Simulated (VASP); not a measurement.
# PbI2 (P-3m1) in VASP: a series of runs

The runs below take PbI2 through single point, with LDA, PBEsol.

All numbers are computed with VASP 6.6.1; they aren't measurements. Logs are shortened: lines on timing, memory, paths and dates and some standing lists are left out, and cuts for length are marked.

**1. The cell of the first run**

The structure is trigonal, space group P-3m1 (No. 164). Conventional cell: a = 4.467 Å, b = 4.467 Å, c = 6.792 Å, α = 90.00°, β = 90.00°, γ = 120.00°. Within 4.2 Å of Pb (site symmetry -3m) lie 6 I at 3.18 Å. I (site symmetry 3m) has 3 Pb at 3.18 Å and 3 I at 4.00 Å within 4.2 Å.

**2. Single point, LDA**

INCAR

```
SYSTEM = PbI2
  PREC = Accurate
  ENCUT = 520
  EDIFF = 1E-6
  ISMEAR = 0
  SIGMA = 0.02
  LREAL = .False.
  LASPH = .True.
  NELM = 100
  ALGO = Normal
  ISIF = 2
  LWAVE = .False.
  LCHARG = .False.
  GGA = CA
  NBANDS = 21
```

KPOINTS

```
regular mesh
0
Gamma
  6 6 4
  0 0 0
```

POSCAR

```
PbI2
1.0
    4.4669905042      0.0000000000      0.0000000000
   -2.2334952521      3.8685272551      0.0000000000
    0.0000000000      0.0000000000      6.7916248263
Pb I
1 2
Direct
    0.0000000000      0.0000000000      0.0000000000
    0.3333333333      0.6666666667      0.2745773371
    0.6666666667      0.3333333333      0.7254226629
```

Potentials or basis: VASP PAW LDA potentials, release 64 (Pb_d, I).

On the command line:

```sh
cat potpaw_LDA.64/Pb_d/POTCAR potpaw_LDA.64/I/POTCAR > POTCAR
mpirun -np 1 vasp_std > vasp.out
```

OUTCAR:

```text
SYSTEM = PbI2
   PREC = Accurate
   ENCUT = 520
   EDIFF = 1E-6
   ISMEAR = 0
   LREAL = .False.
   LASPH = .True.
   NELM = 100
   ISIF = 2
   GGA = CA

 ion  position               nearest neighbor table
   1  0.000  0.000  0.000-   2 3.18   3 3.18   2 3.18   3 3.18   3 3.18   2 3.18
   2  0.333  0.667  0.275-   1 3.18   1 3.18   1 3.18
   3  0.667  0.333  0.725-   1 3.18   1 3.18   1 3.18

  LATTYP: Found a hexagonal cell.
 ALAT       =     4.4669905042
 C/A-ratio  =     1.5204027902

  Lattice vectors:

 A1 = (   4.4669905042,   0.0000000000,   0.0000000000)
 A2 = (  -2.2334952521,   3.8685272551,   0.0000000000)
 A3 = (   0.0000000000,   0.0000000000,   6.7916248263)

Analysis of symmetry for initial positions (statically):
=====================================================================
 Subroutine PRICEL returns:
 Original cell was already a primitive cell.

 Routine SETGRP: Setting up the symmetry group for a
 hexagonal supercell.

 Subroutine GETGRP returns: Found 12 space group operations
 (whereof 12 operations were pure point group operations)
 out of a pool of 24 trial point group operations.

The static configuration has the point symmetry D_3d.

Analysis of symmetry for dynamics (positions and initial velocities):
=====================================================================
 Subroutine PRICEL returns:
 Original cell was already a primitive cell.

 Routine SETGRP: Setting up the symmetry group for a
 hexagonal supercell.

 Subroutine GETGRP returns: Found 12 space group operations
 (whereof 12 operations were pure point group operations)
 out of a pool of 24 trial point group operations.

The dynamic configuration has the point symmetry D_3d.

 Subroutine INISYM returns: Found 12 space group operations
 (whereof 12 operations are pure point group operations),
 and found     1 'primitive' translations

----------------------------------------------------------------------------------------

                                     Primitive cell

  volume of cell :     117.3639

  direct lattice vectors                    reciprocal lattice vectors
     4.466990504  0.000000000  0.000000000     0.223864367  0.129248152  0.000000000
    -2.233495252  3.868527255  0.000000000     0.000000000  0.258496305  0.000000000
     0.000000000  0.000000000  6.791624826     0.000000000  0.000000000  0.147240171

  length of vectors
     4.466990504  4.466990504  6.791624826     0.258496305  0.258496305  0.147240171

  position of ions in fractional coordinates (direct lattice)
     0.000000000  0.000000000  0.000000000
     0.333333333  0.666666667  0.274577337
     0.666666667  0.333333333  0.725422663

  ion indices of the primitive-cell ions
   primitive index   ion index
                 1           1
                 2           2
                 3           3

----------------------------------------------------------------------------------------

 KPOINTS: regular mesh

Automatic generation of k-mesh.
 Grid dimensions read from file:
 generate k-points for:    6    6    4

 Generating k-lattice:

  Cartesian coordinates                     Fractional coordinates (reciprocal lattice)
     0.037310728  0.021541359  0.000000000     0.166666667  0.000000000  0.000000000
     0.000000000  0.043082717  0.000000000     0.000000000  0.166666667  0.000000000
     0.000000000  0.000000000  0.036810043     0.000000000  0.000000000  0.250000000

  Length of vectors
     0.043082717  0.043082717  0.036810043

  Shift w.r.t. Gamma in fractional coordinates (k-lattice)
     0.000000000  0.000000000  0.000000000

 Subroutine IBZKPT returns following result:
 ===========================================

 Found     24 irreducible k-points:

 Following reciprocal coordinates:
            Coordinates               Weight
  0.000000  0.000000  0.000000      1.000000
  0.166667  0.000000  0.000000      6.000000
  0.333333  0.000000  0.000000      6.000000
  0.500000  0.000000  0.000000      3.000000
  0.166667  0.166667  0.000000      6.000000
  0.333333  0.166667  0.000000     12.000000
[... 16 lines left out ...]
  0.333333  0.166667  0.500000     12.000000
  0.333333  0.333333  0.500000      2.000000
   k-points           NKPTS =     24   k-points in BZ     NKDIM =     24   number of bands    NBANDS=     21
   number of dos      NEDOS =    301   number of ions     NIONS =      3
   total plane-waves  NPLWV =  69984
   dimension x,y,z NGX =    36 NGY =   36 NGZ =   54
   dimension x,y,z NGXF=    72 NGYF=   72 NGZF=  108
   ions per type =               1   2
   NGX,Y,Z   is equivalent  to a cutoff of  13.40, 13.40, 13.22 a.u.
   NGXF,Y,Z  is equivalent  to a cutoff of  26.80, 26.80, 26.44 a.u.
 SYSTEM =  PbI2
   PREC   = accura    normal or accurate (medium, high low for compatibility)
   ISTART =      0    job   : 0-new  1-cont  2-samecut
   ICHARG =      2    charge: 1-file 2-atom 10-const
   ISPIN  =      1    spin polarized calculation?
   LNONCOLLINEAR =      F non collinear calculations
   LSORBIT =      F    spin-orbit coupling
   LASPH  =      T    aspherical Exc in radial PAW
   ENCUT  =  520.0 eV  38.22 Ry    6.18 a.u.   8.31  8.31 12.63*2*pi/ulx,y,z
   NELM   =    100;   NELMIN=  2; NELMDL= -5     # of ELM steps
   EDIFF  = 0.1E-05   stopping-criterion for ELM
   LREAL  =      F    real-space projection
   EDIFFG = 0.1E-04   stopping-criterion for IOM
   NSW    =      0    number of steps for IOM
   IBRION =     -1    ionic relax: 0-MD 1-quasi-New 2-CG
   NFREE  =      0    steps in history (QN), initial steepest desc. (CG)
   ISIF   =      2    stress and relaxation
   ISYM   =      2    0-nonsym 1-usesym 2-fastsym
   POTIM  = 0.5000    time-step for ionic-motion
   TEBEG  =    0.0;   TEEND  =   0.0 temperature during run
   PSTRESS=    0.0 pullay stress
   NELECT =      28.0000    total number of electrons
   NUPDOWN=      -1.0000    fix difference up-down
   EMIN   =  10.00;   EMAX   =-10.00  energy-range for DOS
   EFERMI =   0.00;   METHOD = LEGACY
   ISMEAR =     0;   SIGMA  =   0.02  broadening in eV -4-tet -1-fermi 0-gaus
   EFERMI_NEDOS =   21; number of points for ismear=-14 and -15
   IALGO  =     38    algorithm
   IMIX   =      4    mixing-type and parameters
     AMIX     =   0.40;   BMIX     =  1.00
     AMIX_MAG =   1.60;   BMIX_MAG =  1.00
  volume/ion in A,a.u.               =      39.12       264.00
  Fermi-wavevector in a.u.,A,eV,Ry     =   1.015351  1.918735 14.026749  1.030937
  Thomas-Fermi vector in A             =   2.148631
   LORBIT       =      0    0 simple, 1 ext, 2 COOP (PROOUT), +10 PAW based schemes
   GGA     = CA    functional components
   LHFCALC =     F    Hartree Fock is set to
   AEXX    =    0.0000 exact exchange contribution
   IVDW    =     0    specifies the selected vdW correction
   LEPSILON=     F    determine dielectric tensor
   LRPA    =     F    only Hartree local field effects (RPA)
 non-spin polarized calculation
 Gauss-broadening in eV      SIGMA  =   0.02
  energy-cutoff  :      520.00
  volume of cell :      117.36
 maximum number of plane-waves:      3174
 NGX is ok and might be reduce to    36
   NGX = 17   NGY = 17   NGZ = 25

 number of electron      28.0000002 magnetization

 Free energy of the ion-electron system (eV)
  ---------------------------------------------------
  ext. energy  EPLUGINS =         0.00000000
  ---------------------------------------------------
  free energy    TOTEN  =       -10.04911341 eV

  energy without entropy =      -10.04911341  energy(sigma->0) =      -10.04911341

 E-fermi :   3.4630     XC(G=0):  -8.8082

 val. band max:        3.3240195450   @ k =   0.0000   0.0000   0.5000
 cond. band min:       5.2206917518   @ k =   0.0000   0.0000   0.5000
 fundamental gap:      1.8966722068
 Fermi energy:         3.4629850785

 k-point     1 :       0.0000    0.0000    0.0000
  band No.  band energies     occupation
      1     -12.9403      2.00000
      2     -12.9403      2.00000
      3     -12.9139      2.00000
      4     -12.9067      2.00000
      5     -12.9067      2.00000
      6      -9.3769      2.00000
[... 13 lines left out ...]
     20      10.6971      0.00000
     21      11.0550      0.00000

 k-point     2 :       0.1667    0.0000    0.0000
  band No.  band energies     occupation
      1     -12.9530      2.00000
      2     -12.9362      2.00000
      3     -12.9115      2.00000
      4     -12.9079      2.00000
      5     -12.9047      2.00000
      6      -9.2364      2.00000
[... 13 lines left out ...]
     20      10.6334      0.00000
     21      11.0435      0.00000

 k-point     3 :       0.3333    0.0000    0.0000
  band No.  band energies     occupation
      1     -12.9800      2.00000
      2     -12.9316      2.00000
      3     -12.9159      2.00000
      4     -12.8992      2.00000
      5     -12.8973      2.00000
      6      -8.8857      2.00000
[... 13 lines left out ...]
     20      11.5326      0.00000
     21      11.9012      0.00000

 k-point     4 :       0.5000    0.0000    0.0000
  band No.  band energies     occupation
      1     -12.9937      2.00000
      2     -12.9307      2.00000
      3     -12.9181      2.00000
      4     -12.8944      2.00000
      5     -12.8921      2.00000
      6      -8.6216      2.00000
[... 13 lines left out ...]
     20      12.3662      0.00000
     21      12.8769      0.00000

 k-point     5 :       0.1667    0.1667    0.0000
  band No.  band energies     occupation
      1     -12.9686      2.00000
      2     -12.9370      2.00000
      3     -12.9111      2.00000
      4     -12.9070      2.00000
      5     -12.8977      2.00000
      6      -8.9875      2.00000
[... 13 lines left out ...]
     20      11.2025      0.00000
     21      11.8136      0.00000
[... 382 lines left out ...]
     20      11.4518      0.00000
     21      12.1561      0.00000

 k-point    22 :       0.1667    0.1667    0.5000
  band No.  band energies     occupation
      1     -12.9692      2.00000
      2     -12.9370      2.00000
      3     -12.9112      2.00000
      4     -12.9069      2.00000
      5     -12.8977      2.00000
      6      -8.7833      2.00000
[... 13 lines left out ...]
     20      10.7912      0.00000
     21      10.9426      0.00000

 k-point    23 :       0.3333    0.1667    0.5000
  band No.  band energies     occupation
      1     -12.9831      2.00000
      2     -12.9413      2.00000
      3     -12.9130      2.00000
      4     -12.8993      2.00000
      5     -12.8935      2.00000
      6      -8.5224      2.00000
[... 13 lines left out ...]
     20      11.2124      0.00000
     21      11.4237      0.00000

 k-point    24 :       0.3333    0.3333    0.5000
  band No.  band energies     occupation
      1     -12.9650      2.00000
      2     -12.9650      2.00000
      3     -12.9033      2.00000
      4     -12.9033      2.00000
      5     -12.8965      2.00000
      6      -8.4078      2.00000
[... 13 lines left out ...]
     20      10.8040      0.00000
     21      11.3059      0.00000

------------------------ aborting loop because EDIFF is reached ----------------------------------------

  FORCE on cell =-STRESS in cart. coord.  units (eV):
  Direction    XX          YY          ZZ          XY          YZ          ZX
  --------------------------------------------------------------------------------------
  -------------------------------------------------------------------------------------
  Total        0.0470811      0.0470811      0.0263658      0.0000000      0.0000000      0.0000000
  in kB        0.6427215      0.6427215      0.3599296      0.0000000      0.0000000      0.0000000
  external PRESSURE =       0.5484575 kB  Pullay stress =       0.0000000 kB

 VOLUME and BASIS-vectors are now :
 -----------------------------------------------------------------------------
  energy-cutoff  :      520.00
  volume of cell :      117.36
      direct lattice vectors                 reciprocal lattice vectors
     4.466990504  0.000000000  0.000000000     0.223864367  0.129248152  0.000000000
    -2.233495252  3.868527255  0.000000000     0.000000000  0.258496305  0.000000000
     0.000000000  0.000000000  6.791624826     0.000000000  0.000000000  0.147240171

 POSITION                                       TOTAL-FORCE (eV/Angst)
 -----------------------------------------------------------------------------------
      0.00000      0.00000      0.00000        -0.000000      0.000000      0.000000
     -0.00000      2.57902      1.86483        -0.000000     -0.000000      0.013244
      2.23350      1.28951      4.92680         0.000000      0.000000     -0.013244
 -----------------------------------------------------------------------------------
    total drift:                               -0.000000     -0.000000      0.000000

  FREE ENERGIE OF THE ION-ELECTRON SYSTEM (eV)
  ---------------------------------------------------
  free  energy   TOTEN  =       -10.0491134068 eV

  energy  without entropy=      -10.0491134068  energy(sigma->0) =      -10.04911341
```

It took 47 s on 1 thread of Intel Xeon 6975P-C, shared host; peak memory 0.23 GiB.

What came out:

```yaml
Free_energy: -10.0491 eV
Pressure: 0.1 GPa
Largest_force: 0.013 eV/Å
Band_gap_on_the_k_mesh: 1.90 eV, direct
```

Forces in eV/Å, atoms in the order of the input:
```
Pb   0.000  0.000  0.000
I    0.000  0.000  0.013
I    0.000  0.000 -0.013
```

Caveat: spin-orbit coupling is left out, which moves the levels of the heavy elements. As with any semilocal functional, this LDA gap is likely too small.

**3. Single point, LDA**

This run uses another cell than the first one, of 41.79 Å³/atom, 1.068 times its volume.

INCAR

```
SYSTEM = PbI2
PREC = Accurate
ENCUT = 520
EDIFF = 1E-7
ISMEAR = 0
SIGMA = 0.02
LREAL = .False.
LASPH = .True.
NELM = 80
ALGO = Normal
ISIF = 2
LWAVE = .False.
LCHARG = .False.
GGA = CA
NBANDS = 21
```

KPOINTS is that of step 2.

POSCAR

```
PbI2
1.0
    4.5550000000      0.0000000000      0.0000000000
   -2.2775000000      3.9447457142      0.0000000000
    0.0000000000      0.0000000000      6.9770000000
Pb I
1 2
Direct
    0.0000000000      0.0000000000      0.0000000000
    0.3333333333      0.6666666667      0.2654511781
    0.6666666667      0.3333333333      0.7345488219
```

Potentials or basis: VASP PAW LDA potentials, release 64 (Pb_d, I).

On the command line:

```sh
cat potpaw_LDA.64/Pb_d/POTCAR potpaw_LDA.64/I/POTCAR > POTCAR
mpirun -np 1 vasp_std > vasp.out
```

Run time: 57 s. Hardware: 1 thread of Intel Xeon 6975P-C, shared host; peak memory 0.23 GiB.

The run converged. Its results:

| Property | Result |
| --- | --- |
| Free energy | -10.0268 eV |
| Pressure | -1.1 GPa |
| Largest force | 0.068 eV/Å |
| Band gap on the k mesh | 2.03 eV, direct |

Forces on the atoms (eV/Å):
```
Pb   0.000  0.000  0.000
I    0.000  0.000 -0.068
I    0.000  0.000  0.068
```

Levels at points of the mesh, in eV from the valence-band top:
```csv
k point,band 10,band 11,band 12,band 13,band 14,band 15,band 16,band 17,band 18,band 19
"(0.00, 0.00, 0.00)",-1.02,-1.02,-0.92,-0.92,-0.71,2.30,3.24,3.24,6.14,7.34
"(0.50, 0.00, 0.00)",-2.44,-2.11,-1.61,-0.76,-0.38,2.70,3.59,4.65,4.89,7.83
"(0.00, 0.00, 0.50)",-1.16,-1.16,-0.74,-0.74,0.00,2.03,3.05,3.05,6.21,7.22
"(0.50, 0.00, 0.50)",-1.89,-1.76,-1.38,-1.14,-0.67,3.08,3.62,4.06,5.66,7.35
```

Caveat: spin-orbit coupling is left out, which moves the levels of the heavy elements.

**4. Single point, PBEsol**

This run uses another cell than the first one, of 42.11 Å³/atom, 1.076 times its volume.

INCAR

```
SYSTEM = PbI2
ALGO = Normal
EDIFF = 1E-6
ENCUT = 520
GGA = PS
ISIF = 2
ISMEAR = 0
LASPH = .True.
LCHARG = .False.
LREAL = .False.
LWAVE = .False.
NBANDS = 21
NELM = 100
PREC = Accurate
SIGMA = 0.02
```

KPOINTS

```
k-points
0
Gamma
  6 6 4
  0 0 0
```

POSCAR

```
PbI2
1.0
    4.5464476530      0.0000000000      0.0000000000
   -2.2732238265      3.9373391645      0.0000000000
    0.0000000000      0.0000000000      7.0577430585
Pb I
1 2
Direct
    0.0000000000      0.0000000000      0.0000000000
    0.3333333333      0.6666666667      0.2635071170
    0.6666666667      0.3333333333      0.7364928830
```

Potentials or basis: VASP PAW PBE potentials, release 64 (Pb_d, I).

On the command line:

```sh
cat potpaw_PBE.64/Pb_d/POTCAR potpaw_PBE.64/I/POTCAR > POTCAR
mpirun -np 1 vasp_std > vasp.out
```

Run time: 50 s. Hardware: 1 thread of Intel Xeon 6975P-C, shared host; peak memory 0.27 GiB.

Results (log left out):

```
Free energy            : -9.3377 eV
Pressure               : 0.0 GPa
Band gap on the k mesh : 2.15 eV, direct
```

Levels at points of the mesh, in eV from the valence-band top:
```
           k point  band 10  band 11  band 12  band 13  band 14  band 15  band 16  band 17  band 18  band 19
(0.00, 0.00, 0.00)    -0.99    -0.99    -0.89    -0.89    -0.74     2.40     3.33     3.33     6.23     7.35
(0.50, 0.00, 0.00)    -2.40    -2.06    -1.55    -0.77    -0.40     2.80     3.68     4.66     4.99     7.91
(0.00, 0.00, 0.50)    -1.12    -1.12    -0.72    -0.72     0.00     2.15     3.16     3.16     6.31     7.30
(0.50, 0.00, 0.50)    -1.87    -1.76    -1.32    -1.10    -0.70     3.15     3.68     4.11     5.66     7.49
```

Caveat: the PAW data sets were made with another functional, which shifts forces and pressure a little; spin-orbit coupling is left out, which moves the levels of the heavy elements; this functional lacks dispersion, which binds the layers, so the pressure and a relaxed spacing across them are unreliable.

**5. Overview**

```tsv
level	potentials or basis	cell	gap on the mesh (eV)	pressure (GPa)	largest force (eV/Å)
LDA	VASP PAW LDA potentials, release 64 (Pb_d, I)	a = 4.467, b = 4.467, c = 6.792 Å, angles 90.0, 90.0, 120.0°, 3 atoms	1.90	0.1	0.01
LDA	VASP PAW LDA potentials, release 64 (Pb_d, I)	a = 4.555, b = 4.555, c = 6.977 Å, angles 90.0, 90.0, 120.0°, 3 atoms	2.03	-1.1	0.07
PBEsol	VASP PAW PBE potentials, release 64 (Pb_d, I)	a = 4.546, b = 4.546, c = 7.058 Å, angles 90.0, 90.0, 120.0°, 3 atoms	2.15	0.0	-
```

Alike in all rows: task single point; no spin polarisation; k mesh 6 × 6 × 4; cutoff (eV) 520; smearing gaussian 0.02 eV.

Caveats: spin-orbit coupling is left out, which moves the levels of the heavy elements; the PAW data sets were made with another functional, which shifts forces and pressure a little (some runs); this functional lacks dispersion, which binds the layers, so the pressure and a relaxed spacing across them are unreliable (some runs).

Total energies depend on the potentials used, so only differences within one code and one set of settings carry meaning.
